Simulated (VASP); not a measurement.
ErAs under changes of volume

One of the cells (24.012 Å³/atom); the others are scaled copies at fixed shape and fractional positions:

```
Er As
1.0
     0.00000    2.88498    2.88498
     2.88498    0.00000    2.88498
     2.88498    2.88498    0.00000
Er As
1 1
Cartesian
  0.0000 0.0000 0.0000
  2.8850 2.8850 2.8850
```

```yaml
Program: VASP 6.6.1
Functional: PBE
Potentials_or_basis: VASP PAW PBE potentials, release 64 (Er, As)
Cutoff: 520 eV
k_mesh: 8 × 8 × 8
Occupations: fermi-dirac, width 0.05 eV
Spin: collinear spin, ferromagnetic start
Starting_moments: "[3.0, 0.0] μB"
```

| volume (Å³/atom) | energy over the lowest point (meV/atom) | pressure (GPa) |
| --- | --- | --- |
| 22.129 | ? | ? |
| 22.600 | 44.55 | 6.9 |
| 23.070 | 26.59 | 5.2 |
| 24.012 | 5.12 | 2.2 |
| 24.483 | 0.70 | 0.9 |
| 24.954 | 0.00 | -0.4 |

Q: What does the run at 22.129 Å³/atom give?

A: Energy over the lowest point 67.92 meV/atom; pressure 8.9 GPa.

Worked out: A Birch-Murnaghan fit of order 3 (a polynomial in V^(-2/3)) to the other rows has its minimum at 24.81 Å³/atom with B0 = V·E''(V) = 62 GPa and B' = 4.3. It gives 68.07 meV/atom at 22.129 Å³/atom, against the run's 67.92, and -dE/dV = 9.0 GPa, against 8.9.

Energies are extrapolated to zero smearing.

Caveats: the magnetic or orbital state may not be the lowest; without U or exact exchange the f levels are misplaced, which can close gaps and shift moments and volumes.

Timing: 6 timed runs behind this (PBE equation of state; inputs of 2 atoms) took 75 s to 3.1 min of wall time each (median 2.2 min), on one MPI rank of Intel Xeon Platinum 8559C (Emerald Rapids). Launch command: `mpirun -np 1 vasp_std > vasp.out`. The hosts were shared, so the times are rough.
